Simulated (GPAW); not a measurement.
Crystal: Al.

```
Al
1.0
     0.00000    2.02481    2.02481
     2.02481    0.00000    2.02481
     2.02481    2.02481    0.00000
Al
1
Cartesian
  0.0000 0.0000 0.0000
```

- Program: GPAW 26.7.0
- Task: relaxation of cell and atoms
- Functional: revPBE
- Dispersion: D3(BJ)
- Potentials or basis: the program's PAW data sets (release 1.2.1) made for this functional
- Cutoff: 600 eV
- Basis: pw
- k mesh: 11 × 11 × 11
- Occupations: fermi-dirac, width 0.05 eV
- Spin: no spin polarisation

At the start: pressure -5.6 GPa; volume 16.60 Å³/atom.

How do energy, volume and symmetry change on relaxing?

Over 4 steps the energy falls by 20.6 meV/atom and the volume is 15.49 Å³/atom (-6.7 %); space group Fm-3m (No. 225, to 0.05 Å).

Step by step:
| step | energy change (eV) | largest force (eV/Å) | pressure (GPa) | volume (Å³) |
| --- | --- | --- | --- | --- |
| 1 | 0.0000 | 0.0000 | -5.56 | 16.60 |
| 2 | -0.0119 | 0.0000 | -3.78 | 16.20 |
| 3 | -0.0205 | 0.0000 | 0.36 | 15.43 |
| 4 | -0.0206 | 0.0000 | -0.02 | 15.49 |

Final structure:
```
Al
1.0
     0.00000    1.97853    1.97853
     1.97853    0.00000    1.97853
     1.97853    1.97853    0.00000
Al
1
Direct
  0.00000 0.00000 0.00000
```

The cell as given is a measured one (16.60 Å³/atom); revPBE+D3(BJ) puts the equilibrium volume -6.7 % from it, thermal expansion not counted.

Caveat: the real-space grid changes only in steps as the cell moves; pairwise dispersion overbinds metals, which lowers pressure and volume.

Time and hardware: the revPBE+D3(BJ) cell relaxation behind this took 19 s on one thread of Arm Neoverse V1. The host was shared with other jobs, which can slow a run.
